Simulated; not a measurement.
**BaGe$_{2}$: computed properties**

The calculation used DFT r2SCAN, scalar-relativistic, plane waves, PAW.

Cutoff 500 eV; k points 10×10×10 on the computed 6-atom cell (Γ-centred); Gaussian smearing, width 0.10 eV; no spin polarisation.

The structure is relaxed at this level of theory with its symmetry kept. Whether it is the stable form of this composition wasn't checked.

```cif
data_structure
_symmetry_space_group_name_H-M 'I4_1/amd:1'
_symmetry_Int_Tables_number 141
_cell_length_a 4.7959
_cell_length_b 4.7959
_cell_length_c 14.7181
_cell_angle_alpha 90.000
_cell_angle_beta 90.000
_cell_angle_gamma 90.000
_cell_volume 338.52
loop_
_atom_site_label
_atom_site_type_symbol
_atom_site_symmetry_multiplicity
_atom_site_Wyckoff_symbol
_atom_site_fract_x
_atom_site_fract_y
_atom_site_fract_z
_atom_site_occupancy
Ba1 Ba 4 a 0.00000 0.00000 0.00000 1
Ge1 Ge 8 e 0.00000 0.00000 0.41698 1
```

| Property | Result |
| --- | --- |
| Space group | I4_1/amd (No. 141) |
| Volume per atom | 190.4 bohr³ |
| Formation energy from the elements' standard states (uncorrected) | -0.583 eV/atom |
| Generalised Kohn–Sham band gap | none (metal) |
| Density of states at the Fermi level | 2.17 states/eV per cell |
| Löwdin character within 0.5 eV of the Fermi level | Ge 4p 73 %, Ge 4s 10 %, unprojected 15 % |
| Bader charges (e) | Ba (2 in the cell) 1.25, Ge (4 in the cell) -0.62 |

Spin-orbit coupling is left out, which matters for the bands of heavy elements.

Run times: 3 timed runs behind this took 4.8 s to 6.4 min of wall time each, on one thread (processor not recorded). Among them: r2SCAN single point, 6.4 min. The program was a development build.
